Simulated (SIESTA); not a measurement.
TiNi under changes of volume

One of the cells (13.340 Å³/atom); the others are scaled copies at fixed shape and fractional positions:

```
Ni Ti
1.0
     2.98807    0.00000    0.00000
     0.00000    2.98807    0.00000
     0.00000    0.00000    2.98807
Ni Ti
1 1
Cartesian
  0.0000 0.0000 0.0000
  1.4940 1.4940 1.4940
```

The cell comes from a database or a generator and needn't be the stable form of this composition.

```yaml
Program: SIESTA 5.4.2
Functional: PBEsol
Potentials_or_basis: PseudoDojo 0.4 standard (PBEsol files)
Basis: DZP (energy shift 0.003 Ry; two zetas on semicore shells)
Grid_cutoff: 800 Ry
Energy_shift: 0.003 Ry
k_mesh: 7 × 7 × 7
Occupations: fermi-dirac, width 0.05 eV
Spin: collinear spin, ferromagnetic start
Starting_moments: "[1.0, 1.0] μB"
```

```tsv
volume (Å³/atom)	energy over the lowest point (meV/atom)	pressure (GPa)
12.539	8.50	7.4
12.806	0.59	2.5
13.073	0.00	-1.4
13.340	4.92	-4.3
13.606	14.95	-7.6
13.873	?	?
14.140	50.40	-12.9
```

Task: What does the run at 13.873 Å³/atom give?

Result: Energy over the lowest point 30.47 meV/atom; pressure -10.8 GPa.

Worked out: A Birch-Murnaghan fit of order 3 (a polynomial in V^(-2/3)) to the other rows has its minimum at 12.98 Å³/atom with B0 = V·E''(V) = 180 GPa and B' = 3.5. It gives 30.48 meV/atom at 13.873 Å³/atom, against the run's 30.47, and -dE/dV = -10.6 GPa, against -10.8.

Energies are extrapolated to zero smearing.

Caveats: short orbitals over semicore shells can move pressures by several GPa; the basis of atomic orbitals isn't converged, which shifts pressures, moduli and gaps.

Timing: 7 timed runs behind this (PBEsol single point; inputs of 2 atoms) took 3 to 3.8 min of wall time each (median 3.4 min), on one thread of Arm Neoverse V1. Launch command of the longest: `siesta < TiNi.fdf > TiNi.out 2>&1`. The hosts were shared with other jobs, which can slow a run.
